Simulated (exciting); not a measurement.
Input of an exciting sodium run:

File input.xml:

```xml
<input>
  <title>AlAs</title>
  <structure speciespath="./" tshift="false" cartesian="true">
    <crystal scale="1.88972612463">
      <basevect>0.000000000000 2.830400000000 2.830400000000</basevect>
      <basevect>2.830400000000 0.000000000000 2.830400000000</basevect>
      <basevect>2.830400000000 2.830400000000 0.000000000000</basevect>
    </crystal>
    <species speciesfile="As.xml" rmt="2">
      <atom coord="8.023021234711 8.023021234711 8.023021234711"/>
    </species>
    <species speciesfile="Al.xml" rmt="2">
      <atom coord="0.000000000000 0.000000000000 0.000000000000"/>
    </species>
  </structure>
  <groundstate do="fromscratch" ngridk="4 4 4" rgkmax="8" gmaxvr="14" lmaxapw="10" lmaxmat="10" lmaxvr="8" stype="Gaussian" swidth="0.00367493" nempty="20" ValenceRelativity="iora*" epsengy="1e-05" epspot="1e-05" maxscl="60" outputlevel="normal">
    <libxc exchange="XC_GGA_X_AM05" correlation="XC_GGA_C_AM05"/>
    <spin spinorb="true"/>
  </groundstate>
  <properties>
    <bandstructure>
      <plot1d>
        <path steps="80">
          <point coord="0 0 0" label="G"/>
          <point coord="0.5 0 0.5" label="X"/>
          <point coord="0.5 0.25 0.75" label="W"/>
          <point coord="0.375 0.375 0.75" label="K"/>
          <point coord="0 0 0" label="G"/>
          <point coord="0.5 0.5 0.5" label="L"/>
          <point coord="0.625 0.25 0.625" label="U"/>
          <point coord="0.5 0.25 0.75" label="W"/>
          <point coord="0.5 0.5 0.5" label="L"/>
          <point coord="0.375 0.375 0.75" label="K" breakafter="true"/>
          <point coord="0.625 0.25 0.625" label="U"/>
          <point coord="0.5 0 0.5" label="X"/>
        </path>
      </plot1d>
    </bandstructure>
    <dos nwdos="300" winddos="-0.6 0.5" inttype="tetra" ngrdos="100" nsmdos="2"/>
    <chargedensityplot>
      <plot3d>
        <box grid="21 21 21">
          <origin coord="0 0 0"/>
          <point coord="1 0 0"/>
          <point coord="0 1 0"/>
          <point coord="0 0 1"/>
        </box>
      </plot3d>
    </chargedensityplot>
    <elfplot>
      <plot3d>
        <box grid="21 21 21">
          <origin coord="0 0 0"/>
          <point coord="1 0 0"/>
          <point coord="0 1 0"/>
          <point coord="0 0 1"/>
        </box>
      </plot3d>
    </elfplot>
    <exccplot>
      <plot3d>
        <box grid="21 21 21">
          <origin coord="0 0 0"/>
          <point coord="1 0 0"/>
          <point coord="0 1 0"/>
          <point coord="0 0 1"/>
        </box>
      </plot3d>
    </exccplot>
  </properties>
</input>
```

Potentials or basis: all-electron LAPW+lo, shipped species files, valence relativity iora*.

The run is started by

```console
$ OMP_NUM_THREADS=1 exciting_smp
```

Q: What does it give for the band gap along the path?

A: 1.28 eV, indirect (least direct gap 1.92 eV).

Q: What does it give for the band gap on the k mesh?

A: 1.28 eV, indirect (least direct gap 1.92 eV).

Levels at the corners of the path, in eV from the valence-band top:
```
point  band 22  band 23  band 24  band 25  band 26  band 27
    Γ     0.00     0.00     0.00     1.92     1.92     4.12
    X    -2.35    -2.22    -2.22     1.28     1.28     2.17
    W    -3.24    -2.94    -2.93     4.19     4.19     5.47
    K    -3.49    -1.91    -1.91     2.09     2.10     4.82
    Γ     0.00     0.00     0.00     1.92     1.92     4.12
    L    -1.02    -0.84    -0.84     2.02     2.02     4.53
    U    -3.49    -1.91    -1.91     2.09     2.10     4.82
    W    -3.24    -2.94    -2.93     4.19     4.19     5.47
    L    -1.02    -0.84    -0.84     2.02     2.02     4.53
    K    -3.49    -1.91    -1.91     2.09     2.10     4.82
    U    -3.49    -1.91    -1.91     2.09     2.10     4.82
    X    -2.35    -2.22    -2.22     1.28     1.28     2.17
```

Caveat: the k mesh is coarse (spacing up to 0.48 Å⁻¹), so the values aren't converged; total energies with spin-orbit coupling aren't reliable in this program, so none is listed and the log's shouldn't be used; the tetrahedron DOS on this energy grid can lose part of the weight of narrow d or f bands. As with any semilocal functional, this AM05 gap is likely too small.

Timing: the AM05 band structure with spin-orbit coupling behind this (2 atoms in its input) took 2.5 min (wall time) on one thread of Arm Neoverse V1. The host was shared, so the time is rough.
